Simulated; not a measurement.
## GeS: the effect of functional

GeS:

```
Ge S
1.0
     1.93412   -5.52900    0.00000
     1.93412    5.52900    0.00000
     0.00000    0.00000    3.86175
Ge S
2 2
Direct
  0.13830 0.86170 0.25000
  0.86170 0.13830 0.75000
  0.35090 0.64910 0.25000
  0.64910 0.35090 0.75000
```

Measurements of this composition are mostly on another form, of space group No. 62.

Alike in all runs:

```yaml
Program: an electronic-structure code
Task: band structure
Potentials_or_basis: all-electron LAPW, scalar-relativistic
Basis_error_allowed: 0.002 eV/atom
k_mesh: 7 × 7 × 7
Occupations: fermi-dirac, width 0.05 eV
Spin: no spin polarisation
```

Q: One run gave: gap on the mesh 0.94 eV; pressure 0.1 GPa; largest force 0.01 eV/Å. Which functional did it use?
A. PBEsol
B. r2SCAN
C. LDA

A: B.

| functional | cutoff | gap on the mesh (eV) | pressure (GPa) | largest force (eV/Å) |
| --- | --- | --- | --- | --- |
| LDA | 250 eV (chosen from the basis error) | 0.72 | -3.4 | 0.09 |
| PBEsol | 249 eV (chosen from the basis error) | 0.72 | -1.8 | 0.17 |
| r2SCAN | 249 eV (chosen from the basis error) | 0.94 | 0.1 | 0.01 |

Caveats: the mesh misses the band edges, which the band path finds closer together.

Runs at the PBE level aren't shown here.

Wall-clock times with 4 atoms in the input: LDA band structure, 57 s; PBEsol band structure, 63 s; r2SCAN band structure, 69 s. They ran on 2 threads of Intel Xeon at 2.5 GHz (Skylake/Cascade Lake). The times give a sense of scale, and aren't a controlled comparison. The hosts were shared with other jobs. The program was a development build.
